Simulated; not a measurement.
GdTlS2:

```
Tl Gd S
1.0
     2.03365    1.17413    7.48694
    -2.03365    1.17413    7.48694
     0.00000   -2.34826    7.48694
Tl Gd S
1 1 2
Direct
  0.50000 0.50000 0.50000
  0.00000 0.00000 0.00000
  0.73335 0.73335 0.73335
  0.26665 0.26665 0.26665
```

The cell comes from a database or a generator and needn't be the stable form of this composition.

| Quantity | Value |
| --- | --- |
| Program | unnamed code |
| Task | relaxation of cell and atoms |
| Functional | LDA |
| Potentials or basis | built-in PAW |
| Cutoff | 420 eV (not typed: the program's choice for these potentials) |
| k mesh | 8 × 8 × 8 |
| Occupations | fermi-dirac, width 0.05 eV |
| Spin | collinear spin, ferromagnetic start |
| Starting moments | [0.0, 7.0, 0.0, 0.0] μB |
| Hubbard terms | Gd f U = 2 eV |

At the start: volume 26.82 Å³/atom.

Q: Where does the relaxation end?

A: It ends after 7 steps and the volume is 24.67 Å³/atom (-8.0 %); space group R-3m (No. 166, to 0.05 Å); moment 7.00 μB per cell.

Step by step:
```csv
step,energy change (eV),largest force (eV/Å),volume (Å³)
1,0.0000,0.1313,107.26
2,-0.0722,0.5634,96.68
3,-0.1118,0.1491,98.29
4,-0.1149,0.0060,98.84
5,-0.1150,0.0006,98.67
6,-0.1139,0.0005,98.67
7,-0.1139,0.0005,98.67
```

Final structure:
```yaml
crystal:
  lattice:
    - [1.98061, 1.14351, 7.26070]
    - [-1.98061, 1.14351, 7.26070]
    - [0.00000, -2.28702, 7.26070]
  atoms:
    - { symbol: Tl, position: [0.50000, 0.50000, 0.50000] }
    - { symbol: Gd, position: [0.00000, 0.00000, 0.00000] }
    - { symbol: S, position: [0.73502, 0.73502, 0.73502] }
    - { symbol: S, position: [0.26498, 0.26498, 0.26498] }
```

Caveat: the magnetic or orbital state may not be the lowest; the plane-wave basis is chosen anew once the cell has moved, so the energies of steps on either side of that aren't comparable; a cell with one magnetic atom can't hold antiferromagnetic order, which such compounds often take; the PAW data sets come from PBE, with cores solved anew for the run's functional, which leaves a small shift of forces and pressure.

Time and hardware: the LDA+U cell relaxation behind this (4 atoms in its input) took 1.9 min of wall time on 2 threads of Arm Neoverse V1, with a peak memory of 0.79 GiB. Command: `dft run input.yaml --threads 2 --pin off --max-ram 5632MiB --backend cpu --events-out ev --progress --plain --runs-dir out`. The host was shared, and the program was a development build.
